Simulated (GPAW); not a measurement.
Crystal: TiMo.

```
Mo Ti
1.0
     1.59357   -2.36042    0.00000
     1.59357    2.36042    0.00000
     0.00000    0.00000    4.25072
Mo Ti
1 1
Direct
  0.00000 0.00000 0.00000
  0.50000 0.50000 0.50000
```

The cell comes from a database or a generator and needn't be the stable form of this composition.

Base run:

```yaml
Program: GPAW 26.7.0
Functional: PBEsol
Potentials_or_basis: PAW data sets generated in the run's folder for this functional
Cutoff: 600 eV
Basis: pw
k_mesh: 10 × 10 × 6
Occupations: fermi-dirac, width 0.05 eV
Spin: no spin polarisation
```

Its results: band gap on the k mesh none (metal or under the smearing width); pressure -6.8 GPa.

Problem. The run is repeated on the same cell with these changes: functional from PBEsol to BLYP. What comes out?

Solution. Band gap on the k mesh none (metal or under the smearing width); pressure 5.0 GPa.

BLYP binds less tightly than PBEsol, so the same cell stands under more pressure.

Not every run made on this cell is shown here.

Wall times with 2 atoms in the input: BLYP single point, 32 s on one thread of Intel Xeon 6975P-C (Granite Rapids); PBEsol single point, 69 s on one thread of Intel Xeon Platinum 8488C (Sapphire Rapids). This isn't a like-for-like benchmark. The hosts were shared with other jobs, which can slow a run.
